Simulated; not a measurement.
**NaLi3H8N4: Coordination and ⁶Li quadrupole coupling**

Cell: a computed structure from the Materials Project (it need not be an observed phase), taken as it stands.

```cif
data_NaLi3H8N4
_symmetry_space_group_name_H-M 'I-4'
_symmetry_Int_Tables_number 82
_cell_length_a 5.1168
_cell_length_b 5.1168
_cell_length_c 11.6941
_cell_angle_alpha 90.000
_cell_angle_beta 90.000
_cell_angle_gamma 90.000
loop_
_atom_site_label
_atom_site_type_symbol
_atom_site_symmetry_multiplicity
_atom_site_Wyckoff_symbol
_atom_site_fract_x
_atom_site_fract_y
_atom_site_fract_z
Na Na 2 d 0.5000 0.0000 0.2500
Li2 Li 2 a 0.0000 0.0000 0.0000
Li3 Li 4 f 0.5000 0.0000 0.0102
H5 H 8 g 0.1678 0.9129 0.6081
H9 H 8 g 0.8920 0.2425 0.1679
N N 8 g 0.2642 0.7376 0.6000
```

One atom of each set is listed; the run and its k-mesh use a cell of 16 atoms with edges of 6.88, 6.88, 6.88 Å.

Level of theory: DFT, PBE, plane waves and PAW, scalar-relativistic, 420 eV cutoff, Γ-centred 8×8×8 k-points, Fermi–Dirac smearing 0.02 eV.

Q(⁶Li) = -0.8080 mb.

(1) Order the Li environments from the weakest to the strongest quadrupole coupling.
A. Li3: 4 N at 2.10–2.22 Å
B. Li2: 4 N at 2.07 Å

Results:

(1) A (0.002 MHz, η = 0.99), B (0.004 MHz, η = 0.00).

An axis of threefold or higher order runs through Li2, so V_zz lies along it and η is zero. Like point charges on the first shell alone (each adding as 1/d³) would put Li3 above Li2: the covalent part of each bond and the atoms beyond the first shell count as well.

With these PAW files V_zz is typically within 2 to 3 % of all-electron values, but misses above 10 % occur on Li.

Run time: the run behind this (16 atoms in its input) needed 22 s of wall time on one thread of AMD EPYC 9R45 (Zen 5). Command: `dft run input.yaml --threads 1 --pin off --max-ram 2560MiB --backend cpu --events-out ev --progress --plain --runs-dir out`. The host was shared with other jobs. The program was a development build.
